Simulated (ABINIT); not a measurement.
# MoPt (P-6m2) in ABINIT: notebook

One crystal, MoPt, is run at these levels: PBE, PBE+D3, PBE+D3(BJ), PBE+D4; tasks: relaxation of cell and atoms.

Everything below comes from runs of ABINIT 10.8.3 (patched build). Logs are shortened: lines on timing, memory, paths and dates and some standing lists are left out, and cuts for length are marked. The log counts tension as positive stress, the text compression.

## (1) The crystal as given

The structure is hexagonal, space group P-6m2 (No. 187). Conventional cell: a = 2.821 Å, b = 2.821 Å, c = 4.527 Å, α = 90.00°, β = 90.00°, γ = 120.00°. Pt (site symmetry -6m2) has 6 Mo at 2.79 Å and 6 Pt at 2.82 Å as nearest neighbours. Around Mo (site symmetry -6m2) lie 6 Pt at 2.79 Å and 6 Mo at 2.82 Å.

The cell comes from a database or a generator and needn't be the stable form of this composition.

## (2) Relaxation of cell and atoms, PBE

File run.py:

```python
import json, os
import numpy as np
from ase.constraints import FixSymmetry
from ase.optimize import LBFGS
from ase.filters import FrechetCellFilter
from ase.units import GPa
from ase.calculators.abinit import Abinit, AbinitProfile
from ase import Atoms

atoms = Atoms(['Pt', 'Mo'],
              cell=[[2.8214747274, 0.0, 0.0], [-1.4107373637, 2.44346879, 0.0], [0.0, 0.0, 4.527088]],
              scaled_positions=[[0.3333333333, 0.6666666667, 0.5], [0.6666666667, 0.3333333333, 0.0]],
              pbc=True)

profile = AbinitProfile(command='abinit', pp_paths=[os.path.abspath('pseudos')])
params = dict(
    pps='pawxml', xc='PBE',
    chksymtnons=0,
    tolsym=1e-05,
    ecut=435.3822,
    pawecutdg=870.7644,
    pawxcdev=0,
    pawovlp=-1,
    kptopt=1,
    ngkpt=[11, 11, 6],
    nshiftk=1,
    shiftk=[0.0, 0.0, 0.0],
    ixc=11,
    nband=16,
    occopt=3,
    tsmear=0.05,
    nstep=100,
    tolvrs=1e-09,
    prtwf=0,
    prtden=0,
    ecutsm=0.5,
)

atoms.calc = Abinit(profile=profile, directory='run', **params)
atoms.set_constraint(FixSymmetry(atoms, symprec=1e-4))
opt = LBFGS(FrechetCellFilter(atoms), trajectory='opt.traj')
converged = opt.run(fmax=0.05, steps=30)
print('converged', converged)
print('cell (A)', np.round(atoms.cell[:], 5).tolist())
energy = atoms.get_potential_energy()
forces = atoms.get_forces()
stress = atoms.get_stress()
print(f'energy {energy:.6f} eV')
print('forces (eV/A)')
print(np.round(forces, 5))
print('stress (GPa, Voigt, tension positive)', np.round(stress / GPa, 4))
json.dump(dict(energy=energy, forces=forces.tolist(), stress=stress.tolist(), cell=atoms.cell.tolist(), frac=atoms.get_scaled_positions(wrap=False).tolist()), open('results.json', 'w'))
```

Potentials or basis: JTH PAW PBE v2.0.

The run is started by

```bash
> python run.py
```

Output:

```text
Step          Energy          fmax
LBFGS:    0    -2608.999712        0.175126
LBFGS:    1    -2609.000249        0.094172
LBFGS:    2    -2609.001068        0.047002
converged True
cell (A) [[2.81393, -0.0, 0.0], [-1.40696, 2.43693, 0.0], [0.0, 0.0, 4.52426]]
energy -2609.001068 eV
forces (eV/A)
[[0. 0. 0.]
 [0. 0. 0.]]
stress (GPa, Voigt, tension positive) [ 0.0881  0.0881 -0.4855  0.      0.     -0.    ]
```

abinit.in:

```text
chksymtnons 0
ecut 435.3822 eV
ecutsm 0.5
ixc 11
kptopt 1
natom 2
nband 16
ngkpt
11 11 6
nshiftk 1
nsppol 1
nstep 100
occopt 3
pawecutdg 870.7644 eV
pawovlp -1
pawxcdev 0
prtden 0
prtwf 0
shiftk
0.0 0.0 0.0
tolsym 1e-05
tolvrs 1e-09
tsmear 0.05 eV
#Definition of the unit cell
acell
1.00000000000000 1.00000000000000 1.00000000000000 Angstrom
rprim
2.81392853023893 -0.00000000000000 0.00000000000000
-1.40696426511947 2.43693359162072 0.00000000000000
0.00000000000000 0.00000000000000 4.52426153100471
chkprim 0 # Allow non-primitive cells
#Definition of the atom types
ntypat 2
znucl 42 78
#Enumerate different atomic species
typat
 2 1
pseudos "./pseudos/Mo.GGA_PBE-JTH.xml,
./pseudos/Pt.GGA_PBE-JTH.xml"
#Definition of the atoms
xcart
-0.00000000026588 3.07009138349704 4.27480760762929
2.65877712964933 1.53504569182527 0.00000000000000
chkexit 1 # abinit.exit file in the running directory terminates after the current SCF
```

abinit.abo:

```text
.Version 10.8.3 of ABINIT
 Symmetries : space group P-6 m 2 (#187); Bravais hP (primitive hexag.)
================================================================================
 Values of the parameters that define the memory need of the present run
     intxc =       0    ionmov =       0      iscf =      17    lmnmax =      18
     lnmax =       6     mgfft =      32  mpssoang =       3    mqgrid =    3001
     natom =       2  nloc_mem =       2    nspden =       1   nspinor =       1
    nsppol =       1      nsym =      12    n1xccc =       1    ntypat =       2
    occopt =       3   xclevel =       2
       mpw =         653          nfft =       12800          nkpt =          64
 PAW method is used; the additional fine FFT grid is defined by:
   mgfftf=        45    nfftf =     40500
================================================================================
================================================================================

--------------------------------------------------------------------------------
------------- Echo of variables that govern the present computation ------------
--------------------------------------------------------------------------------
 -outvars: echo values of preprocessed input variables --------
            acell      1.8897261259E+00  1.8897261259E+00  1.8897261259E+00 Bohr
              amu      9.59400000E+01  1.95080000E+02
          chkexit           1
          chkprim           0
      chksymtnons           0
             ecut      1.60000007E+01 Hartree
           ecutsm      5.00000000E-01 Hartree
                       outvar_i_n : Printing only first  50 k-points.
              ixc          11
                       outvar_i_n : Printing only first  50 k-points.
         kptrlatt       11    0    0      0   11    0      0    0    6
          kptrlen      5.12976913E+01
            natom           2
            nband          16
            ngfft          20      20      32
          ngfftdg          30      30      45
             nkpt          64
            nstep         100
             nsym          12
           ntypat           2
                       prtocc : prtvol=0, do not print more k-points.
           occopt           3
        pawecutdg      3.20000015E+01 Hartree
          pawovlp     -1.0000000000E+00
         pawxcdev           0
           prtden           0
            prtwf           0
            rprim      2.8139285302E+00 -0.0000000000E+00  0.0000000000E+00
                      -1.4069642651E+00  2.4369335916E+00  0.0000000000E+00
                       0.0000000000E+00  0.0000000000E+00  4.5242615310E+00
          spgroup         187
           tolvrs      1.00000000E-09
           tsmear      1.83746611E-03 Hartree
            typat      2  1
           useylm           1
                       outvars : Printing only first  50 k-points.
           xangst     -1.4069758755E-10  1.6246223944E+00  2.2621307654E+00
                       1.4069642650E+00  8.1231119723E-01 -8.4816851083E-11
            xcart     -2.6587990704E-10  3.0700913835E+00  4.2748076076E+00
                       2.6587771297E+00  1.5350456918E+00 -1.6028061941E-10
             xred      3.3333333329E-01  6.6666666668E-01  4.9999999998E-01
                       6.6666666662E-01  3.3333333334E-01 -1.8747114972E-11
            znucl       42.00000   78.00000

================================================================================

 chkinp: Checking input parameters for consistency.

================================================================================
== DATASET  1 ==================================================================

--- !DatasetInfo
iteration_state: {dtset: 1, }
dimensions: {natom: 2, nkpt: 64, mband: 16, nsppol: 1, nspinor: 1, nspden: 1, mpw: 653, }
cutoff_energies: {ecut:  16.0, pawecutdg:  32.0, }
electrons: {nelect:   2.40000000E+01, charge:   0.00000000E+00, occopt:   3.00000000E+00, tsmear:   1.83746611E-03, }
meta: {optdriver: 0, ionmov: 0, optcell: 0, iscf: 17, paral_kgb: 0, }
...

 Exchange-correlation functional for the present dataset will be:
  GGA: Perdew-Burke-Ernzerhof functional - ixc=11
  J.P.Perdew, K.Burke, M.Ernzerhof, PRL 77, 3865 (1996)

 Real(R)+Recip(G) space primitive vectors, cartesian coordinates (Bohr,Bohr^-1):
 R(1)=  5.3175543  0.0000000  0.0000000  G(1)=  0.1880564  0.1085744  0.0000000
 R(2)= -2.6587771  4.6051371  0.0000000  G(2)=  0.0000000  0.2171488  0.0000000
[... 75 lines left out ...]
lattice_lengths: [   5.31755,    5.31755,    8.54962, ]
lattice_angles: [ 90.000,  90.000, 120.000, ] # degrees, (23, 13, 12)
lattice_volume:   2.0936354E+02
convergence: {deltae:  3.189E-11, res2:  3.154E-10, residm:  1.672E-05, diffor: null, }
etotal    :  -9.58789986E+01
entropy   :   0.00000000E+00
fermie    :   4.24782380E-01
cartesian_stress_tensor: # hartree/bohr^3
- [  2.99453548E-06,   0.00000000E+00,   0.00000000E+00, ]
- [  0.00000000E+00,   2.99453548E-06,   0.00000000E+00, ]
- [  0.00000000E+00,   0.00000000E+00,  -1.65002410E-05, ]
pressure_GPa:   1.0308E-01
xred      :
- [  3.3333E-01,   6.6667E-01,   5.0000E-01, Pt]
- [  6.6667E-01,   3.3333E-01,  -1.8747E-11, Mo]
cartesian_forces: # hartree/bohr
- [ -0.00000000E+00,  -0.00000000E+00,  -0.00000000E+00, ]
- [ -0.00000000E+00,  -0.00000000E+00,  -0.00000000E+00, ]
force_length_stats: {min:   0.00000000E+00, max:   0.00000000E+00, mean:   0.00000000E+00, }
...

 Integrated electronic density in atomic spheres:
 ------------------------------------------------
 Atom  Sphere_radius  Integrated_density
    1        2.51622          8.69008580
    2        2.20740         11.24644010

================================================================================

 ----iterations are completed or convergence reached----

 Mean square residual over all n,k,spin=   30.022E-09; max=  16.721E-06
 reduced coordinates (array xred) for    2 atoms
       0.333333333288      0.666666666675      0.499999999981
       0.666666666621      0.333333333342     -0.000000000019
 rms dE/dt=  0.0000E+00; max dE/dt=  0.0000E+00; dE/dt below (all hartree)
    1       0.000000000000      0.000000000000      0.000000000000
    2       0.000000000000      0.000000000000      0.000000000000

 cartesian coordinates (angstrom) at end:
    1     -0.00000000014070     1.62462239443413     2.26213076541754
    2      1.40696426497877     0.81231119722723    -0.00000000008482

 cartesian forces (hartree/bohr) at end:
    1     -0.00000000000000    -0.00000000000000    -0.00000000000000
    2     -0.00000000000000    -0.00000000000000    -0.00000000000000
 frms,max,avg= 0.0000000E+00 0.0000000E+00   0.000E+00  0.000E+00  0.000E+00 h/b

 cartesian forces (eV/Angstrom) at end:
    1     -0.00000000000000    -0.00000000000000    -0.00000000000000
    2     -0.00000000000000    -0.00000000000000    -0.00000000000000
 frms,max,avg= 0.0000000E+00 0.0000000E+00   0.000E+00  0.000E+00  0.000E+00 e/A
 length scales=  1.889726125908  1.889726125908  1.889726125908 bohr
              =  1.000000000000  1.000000000000  1.000000000000 angstroms
 Fermi (or HOMO) energy (hartree) =   0.42478   Average Vxc (hartree)=  -0.46024
 Eigenvalues (hartree) for nkpt=  64  k points:
 kpt#   1, nband= 16, wtk=  0.00138, kpt=  0.0000  0.0000  0.0000 (reduced coord)
  -1.82398   -0.87514   -0.84801   -0.84801    0.08413    0.19063    0.28646    0.28646
   0.33298    0.33742    0.33742    0.39886    0.39886    0.43480    0.50235    0.50235
      occupation numbers for kpt#   1
   2.00000    2.00000    2.00000    2.00000    2.00000    2.00000    2.00000    2.00000
   2.00000    2.00000    2.00000    2.00000    2.00000    0.00853    0.00000    0.00000
 prteigrs : prtvol=0 or 1, do not print more k-points.

--- !EnergyTerms
iteration_state     : {dtset: 1, }
comment             : Components of total free energy in Hartree
kinetic             :  1.75326959170959E+01
hartree             :  1.34695480323883E+01
xc                  : -6.74820072506050E+00
Ewald energy        : -8.92050001972690E+01
psp_core            :  6.83211498471549E+00
local_psp           : -4.89418732124392E+01
PAW spherical_terms :  1.11820902656273E+01
internal            : -9.58786249349417E+01
'-kT*entropy'       : -3.95876446087620E-04
total_energy        : -9.58790208113878E+01
total_energy_eV     : -2.60900106818512E+03
...

--- !EnergyTermsDC
iteration_state     : {dtset: 1, }
comment             : '"Double-counting" decomposition of free energy'
band_energy         : -4.17180547468312E+00
Ewald energy        : -8.92050001972690E+01
psp_core            :  6.83211498471549E+00
xc_dc               : -1.18294408363288E+01
PAW spherical_terms :  2.49552884607785E+00
internal            : -9.58786026774876E+01
'-kT*entropy'       : -3.95876446087620E-04
total_energy_dc     : -9.58789985539337E+01
total_energy_dc_eV  : -2.60900046252894E+03
...

--- !EnergyTermsWithPAWCore
iteration_state     : {dtset: 1, }
comment             : 'Components of total free energy, including PAW core contributions'
Total energy        : -2.24627717735513E+04
Total energy DC     : -2.24627717512938E+04
Total energy (eV)   : -6.11243158885423E+05
Total energy DC (eV): -6.11243158279767E+05
...

 Cartesian components of stress tensor (hartree/bohr^3)
  sigma(1 1)=  2.99453548E-06  sigma(3 2)=  0.00000000E+00
  sigma(2 2)=  2.99453548E-06  sigma(3 1)=  0.00000000E+00
  sigma(3 3)= -1.65002410E-05  sigma(2 1)=  0.00000000E+00

-Cartesian components of stress tensor (GPa)         [Pressure=  1.0308E-01 GPa]
- sigma(1 1)=  8.81022756E-02  sigma(3 2)=  0.00000000E+00
- sigma(2 2)=  8.81022756E-02  sigma(3 1)=  0.00000000E+00
- sigma(3 3)= -4.85453852E-01  sigma(2 1)=  0.00000000E+00

== END DATASET(S) ==============================================================
================================================================================

 -outvars: echo values of variables after computation  --------
            acell      1.8897261259E+00  1.8897261259E+00  1.8897261259E+00 Bohr
           etotal     -9.5878998554E+01
            fcart     -0.0000000000E+00 -0.0000000000E+00 -0.0000000000E+00
                      -0.0000000000E+00 -0.0000000000E+00 -0.0000000000E+00
            rprim      2.8139285302E+00 -0.0000000000E+00  0.0000000000E+00
                      -1.4069642651E+00  2.4369335916E+00  0.0000000000E+00
                       0.0000000000E+00  0.0000000000E+00  4.5242615310E+00
           strten      2.9945354816E-06  2.9945354817E-06 -1.6500241044E-05
                       0.0000000000E+00  0.0000000000E+00  0.0000000000E+00
           xangst     -1.4069758755E-10  1.6246223944E+00  2.2621307654E+00
                       1.4069642650E+00  8.1231119723E-01 -8.4816851083E-11
             xred      3.3333333329E-01  6.6666666668E-01  4.9999999998E-01
                       6.6666666662E-01  3.3333333334E-01 -1.8747114972E-11
 Calculation completed.
```

It took 95 s on 1 thread of Arm Neoverse V1, shared host; peak memory 0.11 GiB.

Results:

| Item | Value |
| --- | --- |
| Free energy | -2609.0005 eV |
| Relaxed volume | 15.51 Å³/atom |
| Relaxed cell | a = 2.814 Å, b = 2.814 Å, c = 4.524 Å, α = 90.00°, β = 90.00°, γ = 120.00° |
| Space group after relaxing (to 0.05 Å) | P-6m2 (No. 187) |
| Energy gained by relaxing | 0.7 meV/atom |
| Ionic steps | 3 |
| Pressure after relaxing | 0.1 GPa |
| Band gap on the k mesh | none (metal or under the smearing width) |
| Valence electrons inside the program's atomic spheres | Pt 8.69; Mo 11.25 |

Stress tensor (GPa, compression positive):
```
-0.09  0.00  0.00
 0.00 -0.09  0.00
 0.00  0.00  0.49
```

Step by step:
| step | energy change (eV) | largest force (eV/Å) | pressure (GPa) | volume (Å³) |
| --- | --- | --- | --- | --- |
| 1 | 0.0000 | 0.0000 | -1.44 | 31.21 |
| 2 | -0.0005 | 0.0000 | -0.67 | 31.12 |
| 3 | -0.0014 | 0.0000 | 0.10 | 31.02 |

Final structure:
```yaml
crystal:
  lattice:
    - [2.81393, 0.00000, 0.00000]
    - [-1.40696, 2.43693, 0.00000]
    - [0.00000, 0.00000, 4.52426]
  atoms:
    - { symbol: Pt, position: [0.33333, 0.66667, 0.50000] }
    - { symbol: Mo, position: [0.66667, 0.33333, 0.00000] }
```

Caveat: the log and the count of SCF iterations are those of the last ABINIT call alone.

(Part 1 of 2 ends here.)
